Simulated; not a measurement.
## WS2 as a strained film

These are results of an electronic-structure code, DFT PBEsol, scalar-relativistic, plane waves, PAW, not measurements. (420 eV cutoff, 12×12×2 k-mesh, Gaussian smearing of 0.02 eV, no spin polarisation)

Starting point, cell and atoms relaxed:

```xyz
6
Lattice="3.1461 0.0000 0.0000 -1.5730 2.7246 0.0000 0.0000 0.0000 12.7046" Properties=species:S:1:pos:R:3 pbc="T T T"
W     0.0000    1.8164    3.1762
W     1.5730    0.9082    9.5285
S     0.0000    1.8164    7.9607
S     1.5730    0.9082    1.6084
S     0.0000    1.8164   11.0962
S     1.5730    0.9082    4.7439
```

The a-b plane is strained alike in both directions, as on a substrate, while c and the atoms relax within the symmetry that the strain leaves. Stress is positive in compression; energies are free energies at the smearing used, per atom.

Spin–orbit coupling is left out, which can shift energies with elements as heavy as these.

| strain (%) | c (Å) | σ in plane (GPa) | ΔE (meV/atom) |
| --- | --- | --- | --- |
| -6.0 | 13.0298 | 22.11 | 135.64 |
| -4.0 | 12.9127 | 13.61 | 57.66 |
| -2.0 | 12.8080 | 6.30 | 13.82 |
| +0.0 | 12.7046 | -0.01 | 0.00 |
| +2.0 | 12.5966 | -5.44 | 12.71 |
| +4.0 | 12.5084 | -10.16 | 48.96 |
| +6.0 | 12.4203 | -14.24 | 106.15 |

Question: Get the biaxial modulus twice, from the stresses and from the energies of the innermost pair.

Answer: From stress: M = −Δσ/Δε = (6.30 − (-5.44)) / 0.040 = 293 GPa. Two in-plane directions each store σε/2, so the energy density is Mε²: M = (mean ΔE)/(V ε²) = 13.26 meV / (18.150 Å³ × 0.020²) × 0.16022 GPa Å³/meV = 293 GPa. The two agree.

Question: How well does Mε², with M from the stresses, predict the outermost points?

Answer: 119.7 meV predicted against 135.6 computed at -6.0 %; 119.7 meV predicted against 106.2 computed at +6.0 %. Compression costs more than stretching, the usual sign of bonds that stiffen as they shorten.

Question: How does c respond, and up to what thickness can a film with 1 % or 2 % misfit stay coherent on a thick substrate?

Answer: c answers with ε_c = −0.42 ε. In an isotropic solid that ratio is 2ν/(1 − ν), so ν = r/(2 + r) = 0.17. A film of thickness h stores Mε²h per area, 29.3 mJ/m² per nm at 1 %. The Matthews–Blakeslee balance for pure edge misfit dislocations, h = b/(8πf(1 + ν)) × (ln(h/b) + 1), with b taken as the in-plane vector a = 3.15 Å, solved by iteration, gives 3.7 nm at f = 1 % and 1.3 nm at 2 %. This is an isotropic estimate in which the moduli cancel; the real Burgers vector, glide system, anisotropy and slow kinetics can shift it by a factor of a few, mostly upward.

Timing: 14 of the runs behind this (inputs of 6 atoms) took 15 to 49 s of wall time each (median 30 s), on one thread of Intel Xeon at 2.5 GHz (Skylake/Cascade Lake) or Intel Xeon at 2.7 GHz. Among them: PBEsol single point, 15 s; PBEsol cell relaxation (6 runs), 37 to 49 s each. Launch command: `dft run input.yaml --threads 1 --pin off --max-ram 2560MiB --backend cpu --events-out ev --progress --plain --runs-dir out`. Each time covers all that its run computed. The hosts were shared with other jobs. The program was a development build.
